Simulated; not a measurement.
# RbSiBiS4: Electric field gradients

The cell is a measured structure from the Crystallography Open Database (COD), ions relaxed with PBE at fixed cell.

```cif
data_RbSiBiS4
_symmetry_space_group_name_H-M 'P2_1/c'
_symmetry_Int_Tables_number 14
_cell_length_a 6.4714
_cell_length_b 6.7999
_cell_length_c 17.9058
_cell_angle_alpha 90.000
_cell_angle_beta 108.856
_cell_angle_gamma 90.000
loop_
_atom_site_label
_atom_site_type_symbol
_atom_site_symmetry_multiplicity
_atom_site_Wyckoff_symbol
_atom_site_fract_x
_atom_site_fract_y
_atom_site_fract_z
Rb Rb 4 e 0.2834 0.7535 0.0350
Si Si 4 e 0.2015 0.2715 0.1592
Bi Bi 4 e 0.2381 0.7103 0.2769
S13 S 4 e 0.4052 0.3206 0.2793
S17 S 4 e 0.0074 0.0109 0.1449
S21 S 4 e 0.0279 0.0059 0.3649
S25 S 4 e 0.4025 0.2580 0.0862
```

One atom of each set is listed.

The numbers come from a DFT calculation (PBE, plane waves and PAW, scalar-relativistic, 420 eV cutoff, Γ-centred 5×4×2 k-points, Fermi–Dirac smearing 0.02 eV).

Conventions: |V_zz| ≥ |V_yy| ≥ |V_xx|, η = (V_xx − V_yy)/V_zz, C_Q = eQV_zz/h.

Rb-85: I = 5/2, Q = 276.0 mb; Bi-209: I = 9/2, Q = -516.0 mb; 33S: I = 3/2, Q = -69.40 mb. Q values from Pyykkö, Mol. Phys. 116, 1328 (2018).

Problem. Give the quadrupolar parameters of the distinct sites.

Solution. 

```tsv
site	atoms	first shell	V_xx, V_yy, V_zz (10²¹ V/m²)	η	C_Q (MHz)
Rb	4	8 S at 3.32–3.57 Å	-0.86, -1.46, 2.32	0.26	15.5
Si	4	4 S at 2.12–2.15 Å	-0.024, -0.93, 0.95	0.95	–
Bi	4	7 S at 2.79–3.12 Å	-4.47, -7.88, 12.35	0.28	-154
S13	4	1 Si at 2.15 Å; also 2 Bi at 2.86–2.90 Å, 1 Rb at 3.32 Å	1.71, 6.52, -8.23	0.59	13.8
S17	4	1 Si at 2.14 Å; also 2 Bi at 2.79–3.12 Å	-0.032, -6.72, 6.76	0.99	-11.3
S21	4	1 Si at 2.13 Å; also 2 Bi at 2.92–3.12 Å	-2.77, -4.06, 6.83	0.19	-11.5
S25	4	1 Si at 2.12 Å; also 1 Bi at 2.80 Å	1.65, 8.61, -10.26	0.68	17.2
```

At S21 V_zz points along its bond to Si (within 11°).

Si has no stable isotope with a ground-state quadrupole moment in the table, so no C_Q is given.

Spin–orbit coupling is left out, which by the program's warning shifts gradients at and beside heavy atoms such as Bi by some per cent, and by up to a factor of two. Where η is near 1 the sign of V_zz means little.

Time and hardware: the run behind this (28 atoms in its input) took 3.7 min of wall time on 4 threads of Intel Xeon Platinum 8259CL (Skylake/Cascade Lake), with a peak memory of 3.3 GiB. Command: `dft run input.yaml --threads 4 --pin off --max-ram 8192MiB --backend cpu --events-out ev --progress --plain --runs-dir out`. The host was shared, and the program was a development build.
